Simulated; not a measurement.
S interstitial in ZnS

These are results of DFT PBE, scalar-relativistic, plane waves, PAW, not measurements. (420 eV cutoff, 2×2×2 k-mesh, Gaussian smearing of 0.01 eV, no spin polarisation)

Host crystal, relaxed:

```
CELL_PARAMETERS angstrom
1.92366 1.11062 12.59321
-1.92366 1.11062 12.59321
0.00000 -2.22125 12.59321
ATOMIC_POSITIONS crystal
Zn 0.58336 0.58336 0.58336
Zn 0.99990 0.99990 0.99990
Zn 0.41656 0.41656 0.41656
Zn 0.16669 0.16669 0.16669
S 0.35407 0.35407 0.35407
S 0.10418 0.10418 0.10418
S 0.52096 0.52096 0.52096
S 0.93751 0.93751 0.93751
```

Supercell of 32 atoms, rows in host cell vectors: 2 0 -2; 0 2 -2; 1 1 -1. Atoms relax at the host's cell from a start displaced at random by 0.06 Å near the defect, so other minima may exist. The cell is small, so energies carry finite-size errors of tenths of an eV. The host's Kohn–Sham gap is 2.04 eV. Atoms are taken from and returned to the elements' standard states.

Defect: S interstitial at (0.692, 0.731, 0.731) of the host cell.

(1) What is the formation energy of the neutral defect?

(2) Does the neutral defect carry a moment, and how do its surroundings relax?

Results:

(1) 2.48 eV.

(2) The neutral run had no spin polarisation, so a moment wasn't tested. The nearest neighbours before are 2 S at 2.47 Å, 2 Zn at 2.49 Å, 1 S at 2.58 Å, 1 Zn at 2.60 Å, 1 Zn at 2.89 Å, 1 S at 2.92 Å; after relaxation the atoms near the site are 1 S at 2.07 Å, 1 Zn at 2.27 Å, 1 Zn at 2.33 Å, 1 S at 2.96 Å, 1 Zn at 2.96 Å; the largest move is 1.27 Å.

Run times: 4 of the runs behind this (inputs of 2 to 33 atoms) needed 5.6 s to 3.9 min of wall time each, on 1 to 10 threads of Intel Xeon 6975P-C (Granite Rapids) or Intel Xeon Platinum 8259CL (Skylake/Cascade Lake), where recorded. Among them: PBE single point (32 atoms), 5.6 s on 4 threads; PBE relaxation (33 atoms), 3.9 min on 4 threads. This isn't a like-for-like benchmark. Some machines were shared with other jobs. The program was a development build.
